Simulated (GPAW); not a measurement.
Crystal: NaCl.

```xyz
2
Lattice="3.5022 0.0000 0.0000 0.0000 3.5022 0.0000 0.0000 0.0000 3.5022" Properties=species:S:1:pos:R:3 pbc="T T T"
Cl    1.7511    1.7511    1.7511
Na    0.0000    0.0000    0.0000
```

Measurements of this composition are mostly on another form, of space group No. 225.

* Program: GPAW 26.7.0
* Task: relaxation of cell and atoms
* Functional: PBE
* Dispersion: D3(BJ)
* Potentials or basis: GPAW PAW data sets (gpaw-data 1.2.1)
* Cutoff: 800 eV
* Basis: pw
* k mesh: 8 × 8 × 8
* Occupations: fermi-dirac, width 0.05 eV
* Spin: no spin polarisation

At the start: pressure -1.5 GPa; volume 21.48 Å³/atom.

How do energy, volume and symmetry change on relaxing?

Over 3 steps the energy falls by 6.0 meV/atom and the volume is 20.16 Å³/atom (-6.1 %); space group Pm-3m (No. 221, to 0.05 Å).

The path:
```csv
step,energy change (eV),largest force (eV/Å),pressure (GPa),volume (Å³)
1,0.0000,0.0000,-1.54,42.96
2,-0.0017,0.0000,-1.44,42.77
3,-0.0120,0.0000,0.13,40.33
```

Final structure:
```xyz
2
Lattice="3.4292 0.0000 0.0000 0.0000 3.4292 0.0000 0.0000 0.0000 3.4292" Properties=species:S:1:pos:R:3 pbc="T T T"
Cl    1.7146    1.7146    1.7146
Na    0.0000    0.0000    0.0000
```

Caveat: the real-space grid changes only in steps as the cell moves.

Cost: the PBE+D3(BJ) cell relaxation behind this (2 atoms in its input) took 39 s of wall time on one thread of Arm Neoverse V2. The host was shared with other jobs, which can slow a run.
